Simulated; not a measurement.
A plane-wave DFT run (scalar-relativistic PAW potentials unless the input names others): input and command.

```yaml
crystal:
  lattice:
    - [-2.036463275, 2.036463275, 2.036463275]
    - [2.036463275, -2.036463275, 2.036463275]
    - [2.036463275, 2.036463275, -2.036463275]
  atoms:
    - { symbol: Na, position: [0.0, 0.0, 0.0] }
basis:
  ecutwfc: 30
kpoints:
  mp_grid: { grid: [14, 14, 14] }
hamiltonian:
  xc: pbesol
scf:
  occupations: { method: gaussian, width: 0.1 }
  max_iter: 75
output:
  forces: true
  eigenvalues: true
  stress: true
```

```bash
dft run input.yaml --threads 1 --pin off --max-ram 1331MiB --backend cpu --events-out ev --progress --plain --runs-dir out
```

Abridged log:
```
Pseudopotentials: kind: paw
Pseudopotential: Na, paw, valence charge 9, recommended cutoff 420 eV (normal)
Functional definition: PBEsol
Crystal: 1 atom, lattice volume = 33.782 Å³
Basis set: ecut = 30 eV, 13 PW (Γ), exchange–correlation on 16×16×16 points (8 copies of the dense FFT grid, shifted against one another)
Bands: 9, of which v1, the nominal top of the filled ones, is band 5 counted from 1 (4 counted from 0)
Symmetry: 48 space group operations
Space group: Im-3m (ITA 229), of the structure as read, at distance tolerance 3.2e-5 Å
k-points: 104 of 2744
Initial density: superposition of atomic densities (neutral atoms: chi_scale 0, normalization atom), corrected by the library's trained network
Initial wavefunctions: pseudopotential atomic-orbital guess
Functional: x = pbesol(κ = 0.804, μ = 0.12345679), c = pbesol(β = 0.046)
SCF iter   1: F=—  HF=-1218.804911 eV  |F-HF|=—  |Δ(HF+E_count)|=         —  Δρ=1.09e0  dr2=3.72e2  ethr=1.77e-3  ⟨swp⟩=1.0  Hψ=1317  notcnv=0
SCF iter   2: F=—  HF=-864.163514 eV  |F-HF|=—  |Δ(HF+E_count)|=    3.55e2  Δρ=1.99e-1  dr2=2.51e1  ethr=1.77e-3  ⟨swp⟩=1.0  Hψ=1317  notcnv=0
SCF iter   3: F=—  HF=-848.197361 eV  |F-HF|=—  |Δ(HF+E_count)|=    1.60e1  Δρ=4.89e-2  dr2=1.19e0  ethr=1.77e-3  ⟨swp⟩=1.1  Hψ=1332  notcnv=0  defer=1
SCF iter   4: F=—  HF=-848.023777 eV  |F-HF|=—  |Δ(HF+E_count)|=   1.74e-1  Δρ=2.00e-3  dr2=2.18e-3  ethr=1.77e-3  ⟨swp⟩=1.0  Hψ=1272  notcnv=0
SCF iter   5: F=—  HF=-848.022500 eV  |F-HF|=—  |Δ(HF+E_count)|=   1.28e-3  Δρ=2.99e-4  dr2=2.87e-5  ethr=2.43e-5  ⟨swp⟩=1.0  Hψ=1039  notcnv=0
SCF iter   6: F=—  HF=-848.021725 eV  |F-HF|=—  |Δ(HF+E_count)|=   7.76e-4  Δρ=7.75e-6  dr2=3.24e-8  ethr=1.11e-9  ⟨swp⟩=2.2  Hψ=2816  notcnv=0
SCF iter   7: F=-848.021725 eV  HF=-848.021725 eV  |F-HF|=2.96e-12  |Δ(HF+E_count)|=   9.68e-9  Δρ=2.78e-7  dr2=2.79e-11  ethr=3.59e-10  ⟨swp⟩=1.2  Hψ=2265  notcnv=0
SCF 1 converged in 7 iterations: F = -848.021725 eV  dr2 = 2.79e-11
SCF converged after 7 iterations
Free energy (F): -848.021725 eV
Harris-Foulkes:  -848.021725 eV  (|F-HF|=2.96e-12)
Internal energy: -848.018732 eV  (E = F + TS)
E sigma→0 (E₀):  -848.020228 eV
Entropy (-TS):   -0.002993 eV (-2.993 meV/atom)
Fermi energy:    7.993971 eV
--- Forces (eV/Å), atoms counted from 1 ---
  atom   1  Na     0.00000000     0.00000000     0.00000000
--- Stress (GPa, compression-positive) ---
    -1026.259455       0.000000       0.000000
        0.000000   -1026.259455       0.000000
        0.000000       0.000000   -1026.259455
  P = ⅓ Tr σ = -1026.2595 GPa (-10262.595 kbar)
```

Q: What should be changed?

A: The fault is a cutoff far too low (basis.ecutwfc: 420 → 30, the first being the value of the sound run). Setting it back cures it. The log, from which this was withheld above, says: «Warning: basis.ecutwfc = 30 eV is below the records' recommended 420 eV, and the density's cutoff is lower with it unless basis.ecutrho_ratio is high enough to keep the records' density cutoff: compare with a run at a higher cutoff» The run converged all the same, with an energy at zero smearing 627.8 eV/atom above the reference's, pressure -1026.26 GPa, largest force 0.000 eV/Å, no gap on the mesh, so convergence alone doesn't show that an input is right. A reference run from the same start on usual settings converged with pressure 0.64 GPa, largest force 0.000 eV/Å, no gap on the mesh.

Of two timed runs behind this, the shorter needed 1.8 s of wall time and the longer 8.7 s, on one thread (processor not recorded). For example: PBEsol single point, 8.7 s. The program was a development build.
